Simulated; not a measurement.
## Li₆MgBr₈ — coordination and Br-79 quadrupole coupling

Cell: a computed structure from the Materials Project (it need not be an observed phase), atoms as given.

```xyz
15
Lattice="0.0000 5.4592 5.4592 5.4592 0.0000 5.4592 5.4592 5.4592 0.0000" Properties=species:S:1:pos:R:3 pbc="T T T"
Li    2.7296    0.0000    2.7296
Li    0.0000    2.7296    2.7296
Li    5.4592    2.7296    2.7296
Li    2.7296    5.4592    2.7296
Li    2.7296    2.7296    0.0000
Li    2.7296    2.7296    5.4592
Mg    0.0000    0.0000    0.0000
Br    2.7296    2.7296    2.7296
Br    8.1888    8.1888    8.1888
Br    5.4592    2.6693    5.4592
Br    8.2492    5.4592    5.4592
Br    2.6693    5.4592    5.4592
Br    5.4592    5.4592    8.2492
Br    5.4592    5.4592    2.6693
Br    5.4592    8.2492    5.4592
```

Sites (sets of like atoms) are named by element and the number of their first atom in this list.

The numbers come from a DFT calculation (LDA, plane waves and PAW, scalar-relativistic, 420 eV cutoff, Γ-centred 5×5×5 k-points, Fermi–Dirac smearing 0.02 eV).

Q(Br-79) = 308.7 mb.

(1) Order the Br environments from the weakest to the strongest quadrupole coupling.
A. Br8: 6 Li at 2.73 Å
B. Br10: 1 Mg at 2.67 Å, 4 Li at 2.73 Å

## Answers

(1) A (0 MHz, η = –), B (9.90 MHz, η = 0.00).

An axis of threefold or higher order runs through Br10, so V_zz lies along it and η is zero. Br8 sits on a cubic site, where every gradient vanishes.

Cost: the run behind this (15 atoms in its input) took 12 s of wall time on one thread of Intel Xeon Platinum 8488C (Sapphire Rapids). Command: `dft run input.yaml --threads 1 --pin off --max-ram 2560MiB --backend cpu --events-out ev --progress --plain --runs-dir out`. The host was shared with other jobs. The program was a development build.
